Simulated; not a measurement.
Runs of the program on TaRu. The structure is tetragonal, space group P4/mmm (No. 123). Conventional cell: a = 3.053 Å, b = 3.053 Å, c = 3.389 Å, α = 90.00°, β = 90.00°, γ = 90.00°. Ta (site symmetry 4/mmm) has 8 Ru at 2.74 Å and 4 Ta at 3.05 Å as nearest neighbours. Around Ru (site symmetry 4/mmm) lie 8 Ta at 2.74 Å and 4 Ru at 3.05 Å.

```csv
task,level,potentials or basis,k mesh,cutoff (eV),smearing,basis error allowed,gap on the mesh (eV),pressure (GPa),V0 of scaled cells (Å³/atom),B0 (GPa)
equation of state,LDA,"all-electron LAPW, scalar-relativistic",9 × 9 × 8,-,fermi-dirac 0.05 eV,0.001 eV/atom,-,-,15.18,287
electron localisation function,LDA,all-electron PAW datasets made for the crystal,-,260,fermi-dirac 0.1 eV,-,none,-10.3,-,-
band structure,PBEsol,"all-electron LAPW, non-relativistic",9 × 9 × 8,272,fermi-dirac 0.05 eV,0.001 eV/atom,-,(a),-,-
equation of state,PBEsol,"all-electron LAPW, scalar-relativistic",9 × 9 × 8,-,fermi-dirac 0.05 eV,0.0005 eV/atom,-,-,15.50,(b)
single point,LDA,"all-electron LAPW, scalar-relativistic",9 × 9 × 8,274,gaussian 0.05 eV,0.001 eV/atom,none,-10.4,-,-
```

Alike in all rows: no spin polarisation; cell as given.

Fill in the values left out.

(a) 4.8; (b) 272.

Caveats: the cell was scaled at fixed shape and fractional positions, which overstates the stiffness of a crystal with free parameters, most of all of layers and chains (some runs); relativity is left out, which matters for the heavier elements (some runs).

A k mesh can miss the band edges, and the runs leave out spin-orbit coupling on Ru, Ta.

A gap of «none» marks a metal or a gap under the smearing width.

Not every run made on this cell is shown here.

Timing: 5 timed runs behind this (inputs of 2 atoms) took 46 s to 5.4 min of wall time each (median 55 s), on one thread of various AMD EPYC, Arm Neoverse and Intel Xeon processors. For example: LDA single point, 46 s; PBEsol band structure, 55 s; LDA equation of state, 4.1 min; PBEsol equation of state, 5.4 min. Each time covers all that its run computed. The hosts were shared, and the program was a development build.
